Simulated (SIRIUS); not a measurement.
# TaRu (P1) in SIRIUS: convergence with gk cutoff, part 3 of 3

SIRIUS 7.12.0. The steps go on from the part before.

## Step 8: With gk cutoff 4.13 1/bohr

File sirius.json:

```json
{
  "control": {
    "processing_unit": "cpu",
    "std_evp_solver_name": "lapack",
    "gen_evp_solver_name": "lapack",
    "verbosity": 2,
    "print_forces": true,
    "ortho_rf": true,
    "use_second_variation": true,
    "rmt_max": 3.0,
    "num_bands_to_print": 24,
    "save_wf": true
  },
  "parameters": {
    "electronic_structure_method": "full_potential_lapwlo",
    "xc_functionals": ["XC_GGA_X_PBE", "XC_GGA_C_PBE"],
    "core_relativity": "dirac",
    "valence_relativity": "iora",
    "num_fv_states": 33,
    "smearing": "fermi_dirac",
    "smearing_width": 0.0018374661,
    "pw_cutoff": 21,
    "gk_cutoff": 4.13,
    "lmax_apw": 12,
    "lmax_rho": 8,
    "lmax_pot": 8,
    "num_mag_dims": 0,
    "auto_rmt": 0,
    "ngridk": [8, 8, 8],
    "shiftk": [0, 0, 0],
    "num_dft_iter": 80,
    "energy_tol": 1e-07,
    "density_tol": 1e-05,
    "use_symmetry": true
  },
  "settings": {"tol_ne": 1e-10},
  "iterative_solver": {"type": "exact"},
  "mixer": {"type": "anderson", "beta": 0.5, "max_history": 8},
  "unit_cell": {
    "lattice_vectors": [[6.0225571592, 0.0, 0.0], [0.0, 6.0225571592, 0.0], [0.0, 0.0, 6.0225571592]],
    "atom_types": ["Ru", "Ta"],
    "atom_files": {"Ru": "Ru.json", "Ta": "Ta.json"},
    "atoms": {"Ru": [[-0.002346, -0.016601, 0.006169]], "Ta": [[0.484248, 0.499521, 0.50697]]}
  }
}
```

File Ru.json:

```json
{
  "name": "ruthenium",
  "symbol": "Ru",
  "number": 44,
  "mass": 101.07,
  "rmin": 1e-06,
  "rmt": 2.46,
  "nrmt": 800,
  "rinf": 16.17,
  "core": "1s2s2p3s3p3d",
  "valence": [
    {"basis": [{"enu": 0.24, "dme": 0, "n": 0, "auto": 0}, {"enu": 0.24, "dme": 1, "n": 0, "auto": 0}]},
    {"l": 0, "n": 1, "basis": [{"enu": 0.34, "dme": 0, "n": 0, "auto": 0}]},
    {"l": 1, "n": 2, "basis": [{"enu": 0.34, "dme": 0, "n": 0, "auto": 0}]},
    {"l": 2, "n": 3, "basis": [{"enu": 0.34, "dme": 0, "n": 0, "auto": 0}]},
    {"l": 3, "n": 4, "basis": [{"enu": 0.34, "dme": 0, "n": 0, "auto": 0}]}
  ],
  "lo": [
    {"l": 0, "basis": [{"enu": 0.34, "dme": 0, "n": 0, "auto": 0}, {"enu": 0.34, "dme": 1, "n": 0, "auto": 0}]},
    {
      "l": 0,
      "basis": [{"enu": -2.2955, "dme": 0, "n": 4, "auto": 1}, {"enu": -2.2955, "dme": 1, "n": 4, "auto": 1}]
    },
    {
      "l": 0,
      "basis": [{"enu": -2.2955, "dme": 1, "n": 4, "auto": 1}, {"enu": 0.34, "dme": 0, "n": 0, "auto": 0}]
    },
    {"l": 0, "basis": [{"enu": 0.34, "dme": 0, "n": 0, "auto": 0}, {"enu": 2.9839, "dme": 0, "n": 0, "auto": 0}]},
    {"l": 1, "basis": [{"enu": 0.34, "dme": 0, "n": 0, "auto": 0}, {"enu": 0.34, "dme": 1, "n": 0, "auto": 0}]},
    {
      "l": 1,
      "basis": [{"enu": -1.2022, "dme": 0, "n": 4, "auto": 1}, {"enu": -1.2022, "dme": 1, "n": 4, "auto": 1}]
    },
    {
      "l": 1,
      "basis": [{"enu": -1.2022, "dme": 1, "n": 4, "auto": 1}, {"enu": 0.34, "dme": 0, "n": 0, "auto": 0}]
    },
    {"l": 1, "basis": [{"enu": 0.34, "dme": 0, "n": 0, "auto": 0}, {"enu": 3.3805, "dme": 0, "n": 0, "auto": 0}]},
    {"l": 2, "basis": [{"enu": 0.34, "dme": 0, "n": 0, "auto": 0}, {"enu": 0.34, "dme": 1, "n": 0, "auto": 0}]},
    {"l": 2, "basis": [{"enu": 0.34, "dme": 1, "n": 0, "auto": 0}, {"enu": 0.34, "dme": 2, "n": 0, "auto": 0}]},
    {"l": 2, "basis": [{"enu": 0.34, "dme": 0, "n": 0, "auto": 0}, {"enu": 2.9178, "dme": 0, "n": 0, "auto": 0}]},
    {"l": 3, "basis": [{"enu": 0.34, "dme": 0, "n": 0, "auto": 0}, {"enu": 0.34, "dme": 1, "n": 0, "auto": 0}]},
    {"l": 3, "basis": [{"enu": 0.34, "dme": 0, "n": 0, "auto": 0}, {"enu": 3.2153, "dme": 0, "n": 0, "auto": 0}]}
  ],
  "free_atom": [... radial grid and density of the free atom, the start of the SCF ...]
}
```

File Ta.json:

```json
{
  "name": "tantalum",
  "symbol": "Ta",
  "number": 73,
  "mass": 180.94788,
  "rmin": 1e-06,
  "rmt": 2.56,
  "nrmt": 800,
  "rinf": 15.8,
  "core": "1s2s2p3s3p3d4s4p4d",
  "valence": [
    {"basis": [{"enu": 0.24, "dme": 0, "n": 0, "auto": 0}, {"enu": 0.24, "dme": 1, "n": 0, "auto": 0}]},
    {"l": 0, "n": 1, "basis": [{"enu": 0.34, "dme": 0, "n": 0, "auto": 0}]},
    {"l": 1, "n": 2, "basis": [{"enu": 0.34, "dme": 0, "n": 0, "auto": 0}]},
    {"l": 2, "n": 3, "basis": [{"enu": 0.34, "dme": 0, "n": 0, "auto": 0}]},
    {"l": 3, "n": 4, "basis": [{"enu": 0.34, "dme": 0, "n": 0, "auto": 0}]},
    {"l": 4, "n": 5, "basis": [{"enu": 0.34, "dme": 0, "n": 0, "auto": 0}]}
  ],
  "lo": [
    {"l": 0, "basis": [{"enu": 0.34, "dme": 0, "n": 0, "auto": 0}, {"enu": 0.34, "dme": 1, "n": 0, "auto": 0}]},
    {
      "l": 0,
      "basis": [{"enu": -2.1972, "dme": 0, "n": 5, "auto": 1}, {"enu": -2.1972, "dme": 1, "n": 5, "auto": 1}]
    },
    {
      "l": 0,
      "basis": [{"enu": -2.1972, "dme": 1, "n": 5, "auto": 1}, {"enu": 0.34, "dme": 0, "n": 0, "auto": 0}]
    },
    {"l": 0, "basis": [{"enu": 0.34, "dme": 0, "n": 0, "auto": 0}, {"enu": 2.7814, "dme": 0, "n": 0, "auto": 0}]},
    {"l": 1, "basis": [{"enu": 0.34, "dme": 0, "n": 0, "auto": 0}, {"enu": 0.34, "dme": 1, "n": 0, "auto": 0}]},
    {
      "l": 1,
      "basis": [{"enu": -0.9703, "dme": 0, "n": 5, "auto": 1}, {"enu": -0.9703, "dme": 1, "n": 5, "auto": 1}]
    },
    {
      "l": 1,
      "basis": [{"enu": -0.9703, "dme": 1, "n": 5, "auto": 1}, {"enu": 0.34, "dme": 0, "n": 0, "auto": 0}]
    },
    {"l": 1, "basis": [{"enu": 0.34, "dme": 0, "n": 0, "auto": 0}, {"enu": 3.1476, "dme": 0, "n": 0, "auto": 0}]},
    {"l": 2, "basis": [{"enu": 0.34, "dme": 0, "n": 0, "auto": 0}, {"enu": 0.34, "dme": 1, "n": 0, "auto": 0}]},
    {"l": 2, "basis": [{"enu": 0.34, "dme": 1, "n": 0, "auto": 0}, {"enu": 0.34, "dme": 2, "n": 0, "auto": 0}]},
    {"l": 2, "basis": [{"enu": 0.34, "dme": 0, "n": 0, "auto": 0}, {"enu": 2.7204, "dme": 0, "n": 0, "auto": 0}]},
    {"l": 3, "basis": [{"enu": 0.34, "dme": 0, "n": 0, "auto": 0}, {"enu": 0.34, "dme": 1, "n": 0, "auto": 0}]},
    {
      "l": 3,
      "basis": [{"enu": -0.4447, "dme": 0, "n": 4, "auto": 1}, {"enu": -0.4447, "dme": 1, "n": 4, "auto": 1}]
    },
    {
      "l": 3,
      "basis": [{"enu": -0.4447, "dme": 1, "n": 4, "auto": 1}, {"enu": 0.34, "dme": 0, "n": 0, "auto": 0}]
    },
    {"l": 3, "basis": [{"enu": 0.34, "dme": 0, "n": 0, "auto": 0}, {"enu": 3.88, "dme": 0, "n": 0, "auto": 0}]},
    {"l": 4, "basis": [{"enu": 0.34, "dme": 0, "n": 0, "auto": 0}, {"enu": 0.34, "dme": 1, "n": 0, "auto": 0}]},
    {"l": 4, "basis": [{"enu": 0.34, "dme": 0, "n": 0, "auto": 0}, {"enu": 3.2697, "dme": 0, "n": 0, "auto": 0}]}
  ],
  "free_atom": [... radial grid and density of the free atom, the start of the SCF ...]
}
```

File sirius_start.json:

```json
{
  "control": {
    "processing_unit": "cpu",
    "std_evp_solver_name": "lapack",
    "gen_evp_solver_name": "lapack",
    "verbosity": 1,
    "print_forces": false,
    "ortho_rf": true,
    "use_second_variation": true,
    "rmt_max": 3.0,
    "num_bands_to_print": 24,
    "save_wf": false
  },
  "parameters": {
    "electronic_structure_method": "full_potential_lapwlo",
    "xc_functionals": ["XC_LDA_X", "XC_LDA_C_PW"],
    "core_relativity": "dirac",
    "valence_relativity": "iora",
    "num_fv_states": 33,
    "smearing": "fermi_dirac",
    "smearing_width": 0.0055123983,
    "pw_cutoff": 21,
    "gk_cutoff": 2.88,
    "lmax_apw": 12,
    "lmax_rho": 8,
    "lmax_pot": 8,
    "num_mag_dims": 0,
    "auto_rmt": 0,
    "ngridk": [3, 3, 3],
    "shiftk": [0, 0, 0],
    "num_dft_iter": 30,
    "energy_tol": 0.01,
    "density_tol": 0.05,
    "use_symmetry": true
  },
  "settings": {"tol_ne": 1e-10},
  "iterative_solver": {"type": "exact"},
  "mixer": {"type": "anderson", "beta": 0.5, "max_history": 8},
  "unit_cell": {
    "lattice_vectors": [[6.0225571592, 0.0, 0.0], [0.0, 6.0225571592, 0.0], [0.0, 0.0, 6.0225571592]],
    "atom_types": ["Ru", "Ta"],
    "atom_files": {"Ru": "Ru.json", "Ta": "Ta.json"},
    "atoms": {"Ru": [[-0.002346, -0.016601, 0.006169]], "Ta": [[0.484248, 0.499521, 0.50697]]}
  }
}
```

Potentials or basis: all-electron FP-LAPW, apw+lo standard.

Command:

```
OMP_NUM_THREADS=1 sirius.scf --input=sirius_start.json --output=start.json
OMP_NUM_THREADS=1 sirius.scf --input=sirius.json --output=output.json --task=1
```

Standard output:

```text
[info] SIRIUS version : 7.12.0
[info] number of MPI ranks           : 1
[info] MPI grid                      : 1 1
[info] maximum number of OMP threads : 1
[fft] FFT context for density and potential
[fft] =====================================
[fft]   plane wave cutoff                     : 21
[fft]   grid size                             : 45 45 45   total : 91125
[fft]   grid limits                           : -22 22   -22 22   -22 22
[fft]   number of G-vectors within the cutoff : 34265
[fft]   number of G-shells                    : 922
[fft] FFT context for coarse grid
[fft] =====================================
[fft]   plane wave cutoff                     : 8.26
[fft]   grid size                             : 18 18 18   total : 5832
[fft]   grid limits                           : -8 9   -8 9   -8 9
[fft]   number of G-vectors within the cutoff : 2103
[fft]   number of G-shells                    : 79
[unit cell] lattice vectors
[unit cell]   a1 :       6.0225571592      0.0000000000      0.0000000000
[unit cell]   a2 :       0.0000000000      6.0225571592      0.0000000000
[unit cell]   a3 :       0.0000000000      0.0000000000      6.0225571592
[unit cell] reciprocal lattice vectors
[unit cell]   b1 :       1.0432753299      0.0000000000      0.0000000000
[unit cell]   b2 :       0.0000000000      1.0432753299      0.0000000000
[unit cell]   b3 :       0.0000000000      0.0000000000      1.0432753299
[unit cell] unit cell volume :       218.44534353 [a.u.^3]
[unit cell] 1/sqrt(omega)    :         0.06765947
[unit cell] MT volume        :       132.63448974 (60.72%)
[unit cell] IT volume        :        85.81085379 (39.28%)
[unit cell] number of atom types : 2
[unit cell] type id : 0 symbol : Ru mt_radius :   2.460000 num_atoms : 1
[unit cell] type id : 1 symbol : Ta mt_radius :   2.560000 num_atoms : 1
[unit cell] total number of atoms : 2
[unit cell] number of symmetry classes : 2
[unit cell] atom id  type id  class id             position                      vector_field
[unit cell] ------------------------------------------------------------------------------------------
[unit cell]      0        0        0     -0.00235  -0.01660   0.00617      0.00000   0.00000   0.00000
[unit cell]      1        1        1      0.48425   0.49952   0.50697      0.00000   0.00000   0.00000
[unit cell] atom id         position (Cartesian, a.u.)
[... 626 lines left out ...]
[generate_core_charge_density]   n,l,k : 2 1 1  energy :        -106.43204983
[generate_core_charge_density]   n,l,k : 2 1 2  energy :        -101.62027293
[generate_core_charge_density]   n,l,k : 3 0 1  energy :         -19.80097394
[generate_core_charge_density]   n,l,k : 3 1 1  energy :         -16.38606141
[generate_core_charge_density]   n,l,k : 3 1 2  energy :         -15.56961022
[generate_core_charge_density]   n,l,k : 3 2 2  energy :          -9.52702295
[generate_core_charge_density]   n,l,k : 3 2 3  energy :          -9.36795074
[generate_core_charge_density] atom class : 1
[generate_core_charge_density]   n,l,k : 1 0 1  energy :       -2471.95394311
[... 42 lines left out ...]
[find] valence_eval_sum               :     -19.13622954
[find] core_eval_sum                  :  -12233.41884309
[find] kinetic energy                 :   22256.90669970
[find] enuc                           :  -25003.74227285
[find] <rho|V^{XC}>                   :    -590.06143088
[find] <rho|E^{XC}>                   :    -451.46293654
[find] <mag|B^{XC}>                   :       0.00000000
[find] <rho|V^{H}>                    :  -33919.40034145
[find] smearing (-TS)                 :      -0.00098186
[find] SCF correction                 :       0.00006955
[find] Total energy                   :  -20157.99861086 (Ha),  -40315.99722173 (Ry)
[find] Free energy (E-TS)             :  -20157.99959272 (Ha),  -40315.99918544 (Ry)
[find] band gap (eV)                  :       0.00000000
[find] Efermi                         :       0.48341050
[find] iteration : 10, RMS (target) : 6.0893e-06 (1.0000e-05) , energy difference (target) : -3.4866e-08 (1.0000e-07)
[find] converged after 11 SCF iterations!
[find] Charges and magnetic moments
[find] --------------------------------------------------------------------------------
[find] atom      charge    core leakage
[find] --------------------------------------------------------------------------------
[find]    0   42.656918    1.177045e-07
[find]    1   70.961396    1.122636e-06
[find] total core leakage    : 1.24034041e-06
[find] interstitial charge   : 3.381679
[find] total charge          : 116.999994
[find] Energy
[find] --------------------------------------------------------------------------------
[find] valence_eval_sum               :     -19.13622954
[find] core_eval_sum                  :  -12233.41884309
[find] kinetic energy                 :   22256.90669970
[find] enuc                           :  -25003.74227285
[find] <rho|V^{XC}>                   :    -590.06143088
[find] <rho|E^{XC}>                   :    -451.46293654
[find] <mag|B^{XC}>                   :       0.00000000
[find] <rho|V^{H}>                    :  -33919.40034145
[find] smearing (-TS)                 :      -0.00098186
[find] SCF correction                 :       0.00006955
[find] Total energy                   :  -20157.99861086 (Ha),  -40315.99722173 (Ry)
[find] Free energy (E-TS)             :  -20157.99959272 (Ha),  -40315.99918544 (Ry)
[find] band gap (eV)                  :       0.00000000
[find] Efermi                         :       0.48341050
[ground_state]
[ground_state] ==== total Forces in Ha/bohr =====
[ground_state] atom:    0, force:      -0.0033130      0.0039169      0.0002041
[ground_state] atom:    1, force:       0.0032964     -0.0038969     -0.0002031
[ground_state] ==== contribution from density =====
[ground_state] atom:    0, force:       0.0584933     -0.0696373     -0.0035937
[ground_state] atom:    1, force:      -0.0535713      0.0637770      0.0032640
[ground_state] ==== contribution from Hartree potential =====
[ground_state] atom:    0, force:      -0.0710803      0.0847318      0.0043501
[ground_state] atom:    1, force:       0.0637676     -0.0759844     -0.0038791
[ground_state] ==== contribution from IBS =====
[ground_state] atom:    0, force:       0.0092740     -0.0111777     -0.0005523
[ground_state] atom:    1, force:      -0.0068999      0.0083105      0.0004119
```

Run time: 9.6 min. Hardware: 1 thread of Arm Neoverse V1, shared host; peak memory 1.6 GiB.

Results:

```
Free energy                                       : -548527.1129 eV
Largest force                                     : 0.264 eV/Å
Band gap on the k mesh                            : none (metal or under the smearing width)
All electrons inside the program's atomic spheres : Ta 70.96; Ru 42.66 (radii Ru 2.46, Ta 2.56 bohr)
```

## Step 9: Summary

| gk cutoff | energy less the tightest run, at zero smearing (meV/atom) | largest force (eV/Å) | SCF cycles | CPU time (s) | peak memory (GiB) |
| --- | --- | --- | --- | --- | --- |
| 1.98 1/bohr | 3388.55 | 0.471 | 14 | 140 | 0.61 |
| 2.34 1/bohr | 1359.32 | 0.291 | 12 | 150 | 0.66 |
| 2.7 1/bohr | 421.20 | 0.303 | 12 | 170 | 0.73 |
| 3.05 1/bohr | 117.43 | 0.287 | 11 | 200 | 0.82 |
| 3.41 1/bohr | 31.07 | 0.267 | 11 | 260 | 0.94 |
| 3.77 1/bohr | 6.64 | 0.264 | 11 | 380 | 1.2 |
| 4.13 1/bohr | 0.00 | 0.264 | 11 | 570 | 1.6 |

Against the tightest run, the largest force stays within 0.005 eV/Å from 3.41 1/bohr on. Not settled before the last step: the energy (to 1 meV/atom). The tightest run that finished is the yardstick and may itself not be fully converged.
